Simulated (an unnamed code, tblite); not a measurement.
## A script for GeS₂ (GFN2-xTB)

These are simulated results from tblite 0.8.0, not measurements. The cell began as a database structure and was relaxed with r2SCAN+rVV10 in plane waves (unnamed code). All runs are without spin polarisation.

The symmetry is P4_2/nmc (No. 137, tetragonal); conventional cell a = 3.478 Å, c = 10.985 Å, 22.15 Å³ an atom. Ge has 4 S at 2.24 Å; S has 2 Ge at 2.24 Å.

tblite solves periodic systems at the zone centre alone, so the script builds a cluster of 3×3×1 conventional cells (54 atoms), which folds in a coarse mesh of k points.

run.py reads:

```python
import json
from ase import Atoms
from ase.build import make_supercell
from ase.units import Bohr, GPa, Hartree
from tblite.interface import Calculator

atoms = Atoms(['Ge', 'Ge', 'S', 'S', 'S', 'S'],
              cell=[[3.47797559, 0.0, 0.0], [0.0, 3.47797559, 0.0], [0.0, 0.0, 10.98471804]],
              scaled_positions=[[0.0, 0.0, 0.5], [0.5, 0.5, 0.0], [0.0, 0.5, 0.871915469], [0.0, 0.5, 0.371915469], [0.5, 0.0, 0.628084531], [0.5, 0.0, 0.128084531]],
              pbc=True)
cluster = make_supercell(atoms, [[3, 0, 0], [0, 3, 0], [0, 0, 1]])
calc = Calculator('GFN2-xTB', cluster.numbers, cluster.positions / Bohr, lattice=cluster.cell[:] / Bohr, periodic=cluster.pbc)
calc.set('temperature', 0.02 / Hartree)
calc.set('max-iter', 150)
res = calc.singlepoint()
levels = res.get('orbital-energies') * Hartree
nv = round(res.get('orbital-occupations').sum() / 2)
cells = len(cluster) // len(atoms)
out = {'energy_per_cell': res.get('energy') * Hartree / cells, 'homo': levels[nv - 1], 'lumo': levels[nv],
       'stress': (-res.get('virial') * Hartree / cluster.get_volume() / GPa).tolist(), 'charges': res.get('charges')[:len(atoms)].tolist(), 'electrons': 2 * nv / cells}
json.dump(out, open('results.json', 'w'))
for key, value in out.items():
    print(key, value)
```

Command: `python run.py`.

What it printed:

```
------------------------------------------------------------
  cycle        total energy    energy error   density error
------------------------------------------------------------
      1     -151.8035760613  -1.5219311E+02   4.8929317E-01
      2     -145.8391974835   5.9643786E+00   5.2135340E-01
      3     -153.9563927335  -8.1171952E+00   2.5857253E-01
      4     -154.0148164307  -5.8423697E-02   4.7649501E-02
      5     -154.0723563338  -5.7539903E-02   8.5532102E-03
      6     -154.0709967186   1.3596151E-03   8.0973454E-03
      7     -154.0738747316  -2.8780129E-03   1.3448095E-03
      8     -154.0739274056  -5.2674071E-05   6.9358898E-04
      9     -154.0739349873  -7.5816484E-06   3.4963568E-04
     10     -154.0739374122  -2.4249020E-06   1.7786663E-04
     11     -154.0739382224  -8.1022625E-07   1.5189376E-05
------------------------------------------------------------

energy_per_cell -465.8406010294007
homo -10.560359637057228
lumo -8.007355798818294
stress [[4.131917940190121, -7.577676181164395e-08, -7.747986275674962e-09], [-7.577676182917341e-08, 4.1319452769169995, 2.8980110106806025e-07], [-7.747986155680639e-09, 2.8980110100249005e-07, 2.804814328542234]]
charges [0.3401260235982742, 0.3401402973655376, -0.17006019023250796, -0.1700594208422025, -0.1700595039448064, -0.1700736718781084]
electrons 32.0
```

The cycle table is in hartree for the whole cluster, and the lines after it are in eV (the energy for one cell). The printed stress is in GPa and positive in compression, and the pressure is its mean diagonal.

GFN2-xTB gives a gap of 2.55 eV. On the same cell, plane-wave PBE (unnamed code, 8×8×2 k points and the special points) gives a gap of 1.13 eV and r2SCAN a gap of 1.53 eV; on shared hosts these took about 7.5 and 20 core-seconds on the 6-atom cell. Semilocal gaps usually lie below measured ones. xTB was fitted to molecules, so gaps, charges and pressures of solids can be far off, and the gap also depends on the size of the cluster.

The same script was run on cells scaled at fixed shape and fractional coordinates:

| volume (Å³/atom) | energy (meV/atom) | pressure (GPa, positive in compression) | gap (eV) |
| --- | --- | --- | --- |
| 19.49 | 155.1 | 16.32 | 3.19 |
| 20.82 | 51.6 | 8.95 | 2.91 |
| 22.15 | 0.0 | 3.69 | 2.55 |
| 23.47 | -14.3 | -0.09 | 2.15 |
| 24.80 | -1.7 | -2.80 | 1.81 |

A Birch-Murnaghan fit puts the minimum at 23.45 Å³/atom, 5.9 % above the given cell, with a bulk modulus of 57.1 GPa at fixed shape.

xTB was fitted mostly to molecules, and a small cluster samples few k points, so gaps, pressures and kinks along a curve can be far from a solid's.

The runs are scalar-relativistic, without spin-orbit coupling.
